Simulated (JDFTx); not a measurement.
Si, 2 atoms in the cell. It takes space group Fd-3m (No. 227, cubic). The conventional cell has a = 5.444 Å, b = 5.444 Å, c = 5.444 Å, α = 90.00°, β = 90.00°, γ = 90.00°. Around Si (site symmetry -43m) lie 4 Si at 2.36 Å. 

```yaml
Program: JDFTx 1.7.0 (patched build)
Task: band structure
Functional: LDA
Potentials_or_basis: PseudoDojo-SR-LDA-0.4.1-standard with smoothed tails
Cutoff: 435 eV
Density_cutoff: 3483 eV
k_mesh: 8 × 8 × 8
Occupations: fermi-dirac, width 0.05 eV
Spin: no spin polarisation
Band_ratio_of_the_Davidson_solver: 1.3
Local_potential_set_to_-Z/r_beyond: 6 bohr
Bands: 9
Density_cutoff_over_wavefunction_cutoff: 8
Max_SCF_steps: 30
SCF_threshold_on_the_energy: 1e-06 Ha
Solver_of_the_electrons: minimize
Further_solve_for_the_empty_bands: no
Start: density of an earlier self-consistent run, held fixed
Path: G-X-W-K-G-L-U-W-L-K-U-X
```

Potentials or basis: PseudoDojo-SR-LDA-0.4.1-standard with smoothed tails.

The run is started by

```sh
$ jdftx -c 1 -i bands.in -o bands.out
```

Hardware: 1 thread of Arm Neoverse V1, on a shared host.

**Question.** How long does it take, and how much memory?

**Answer.** It took 7.3 s on 1 thread of Arm Neoverse V1, with other jobs on the host, peak memory 0.09 GiB. Counts: scf iterations 0, bands 9, plane waves 833.
